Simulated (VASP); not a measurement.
A run of VASP 6.6.1 is set up as follows.

File INCAR:

```
SYSTEM = WS2
ALGO = Normal
EDIFF = 1E-7
EDIFFG = -0.005
ENCUT = 600
IBRION = 2
ISIF = 3
ISMEAR = 0
LASPH = .TRUE.
LATTICE_CONSTRAINTS = .TRUE. .TRUE. .FALSE.
LCHARG = .FALSE.
LREAL = .FALSE.
LWAVE = .FALSE.
NELM = 80
NSW = 90
PREC = Accurate
SIGMA = 0.03
```

The input KPOINTS:

```
k-points
0
G
  12 12 1
  0 0 0
```

POSCAR

```
WS2                                     
1.0
    3.1279805806     -0.0000000000      0.0000000000
   -1.5639902903      2.7089106415      0.0000000000
    0.0000000000      0.0000000000     21.1250000000
  S               W             
     2     1
Direct
     0.3333333300000021    0.6666666699999979    0.4260759347255236
     0.3333333300000021    0.6666666699999979    0.5739240652744764
     0.6666666699999979    0.3333333300000021    0.5000000000000000
```

Potentials or basis: VASP PAW LDA potentials, release 64 (S, W_sv).

Launch:

```sh
$ cat potpaw_LDA.64/S/POTCAR potpaw_LDA.64/W_sv/POTCAR > POTCAR
$ mpirun -np 1 vasp_std > vasp.out
```

**Question.** Estimate the band gap on the k mesh.

**Answer.** 1.99 eV, direct.

**Question.** Predict the relaxed volume.

**Answer.** 59.68 Å³/atom.

Final structure:
```
CELL_PARAMETERS angstrom
3.12828 0.00000 0.00000
-1.56414 2.70917 0.00000
0.00000 0.00000 21.12500
ATOMIC_POSITIONS crystal
S 0.33333 0.66667 0.42607
S 0.33333 0.66667 0.57393
W 0.66667 0.33333 0.50000
```

Caveat: spin-orbit coupling is left out, which moves the levels of the heavy elements.

Cost: the LDA cell relaxation behind this (3 atoms in its input) took 2.7 min on one MPI rank of Intel Xeon Platinum 8488C (Sapphire Rapids). The host was shared with other jobs.
